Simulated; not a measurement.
## GaSb: work and stress of cleavage

Level of theory: DFT PBE, scalar-relativistic, plane waves, PAW. Cutoff 420 eV, Γ-centred 16×16×6 k-points, Gaussian smearing of 0.15 eV. No spin polarisation. Energies are free energies at this smearing, counted from the undisturbed cell; pressure is positive in compression.

Zero of the scan (relaxed at this level):

```
Ga Sb
1.0
     3.10692   -3.10692    0.00000
     3.10692    0.00000   -3.10692
     6.21384    6.21384    6.21384
Ga Sb
3 3
Direct
  0.00000 0.00000 0.79170
  0.33333 0.33333 0.45837
  0.66667 0.66667 0.12503
  0.66667 0.66667 0.87503
  0.00000 0.00000 0.54170
  0.33333 0.33333 0.20837
```

The cut lies on the cell's a–b face, a (1 -1 1) plane (indices in the standard cell, whose axes needn't be the Cartesian ones shown) of area 16.72 Å², between layers 2.69 Å apart. Vector c is lengthened by d along the normal with the atoms' Cartesian places fixed: one unrelaxed cut a cell. The traction is positive where the two halves pull on each other.

| d (Å) | energy (J/m²) | traction (GPa) |
| --- | --- | --- |
| -0.30 | 0.32 | -25.97 |
| 0.00 | 0.00 | 0.00 |
| 0.25 | 0.11 | 7.51 |
| 0.50 | 0.33 | 9.61 |
| 1.00 | 0.79 | 8.03 |
| 1.50 | 1.11 | 4.90 |
| 2.00 | 1.29 | 2.47 |
| 3.00 | 1.41 | 0.46 |
| 4.50 | 1.44 | 0.08 |
| 6.00 | 1.45 | 0.03 |

What are the work of separation and the cleavage stress, and do they fit the universal binding curve?

The energy levels off near W ≈ 1.45 J/m² (the traction is down to 0.03 GPa), the energy of the two unrelaxed faces, 0.72 J/m² each on average. The largest sampled traction is 9.61 GPa at d = 0.50 Å, and a parabola through it and its two neighbours peaks at σ_max ≈ 9.95 GPa, d ≈ 0.65 Å. The curve E = W[1 − (1 + d/ℓ)exp(−d/ℓ)] peaks in traction at d = ℓ with σ_max = W/(eℓ); with 1 J/m² per Å = 10 GPa this W and σ_max give ℓ = 0.54 Å. A parabola through that curve at the same three d peaks at 0.62 Å, against 0.65 Å here, a fair fit. Real crystals break at far lower stress, because cracks concentrate it, and on the plane of lowest W, which needn't be this one.

The cut is rigid; relaxing the faces lowers these energies and usually the stresses.

In a metal these slopes depend on the k mesh and the smearing.

Cost: 10 runs of about 19 core-minutes in all, on Intel Xeon Platinum 8488C (Sapphire Rapids) (shared hosts).